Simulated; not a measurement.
# Hg: the effect of target pressure

The system is Hg.

```
Hg
1.0
    -1.87674    1.87674    1.91684
     1.87674   -1.87674    1.91684
     1.87674    1.87674   -1.91684
Hg
1
Direct
  0.50000 0.50000 0.00000
```

Alike in all runs:

```yaml
Program: an electronic-structure code
Task: relaxation of cell and atoms
Functional: r2SCAN
Potentials_or_basis: built-in PAW
Cutoff: "500 eV (not typed: the program's choice for these potentials)"
k_mesh: 10 × 10 × 10
Occupations: fermi-dirac, width 0.05 eV
Spin: no spin polarisation
```

Each run relaxes the cell or the atoms first.

```csv
target pressure,relaxed volume (Å³/atom)
0 GPa,27.24
2 GPa,24.72
5 GPa,?
10 GPa,21.46
20 GPa,19.48
30 GPa,18.29
```

Problem. What does the run with target pressure 5 GPa give?

Solution. Relaxed volume 23.16 Å³/atom.

Worked out: A parabola through the other rows of the relaxed volume, of slope -0.484 Å³/atom per GPa there, gives 23.87 Å³/atom, against the run's 23.16.

Caveats: the plane-wave basis is chosen anew once the cell has moved, so the energies of steps on either side of that aren't comparable; the PAW data sets come from PBE, with cores solved anew for the run's functional, which leaves a small shift of forces and pressure; the volume moved by over 15 % (some runs).

Cost: 6 timed runs behind this (r2SCAN cell relaxation) needed 6.1 to 13 s of wall time each (median 9.1 s), on 2 threads of Intel Xeon 6975P-C (Granite Rapids). Launch command: `dft run input.yaml --threads 2 --pin off --max-ram 5632MiB --backend cpu --events-out ev --progress --plain --runs-dir out`. The hosts were shared, so the times are rough. The program was a development build.
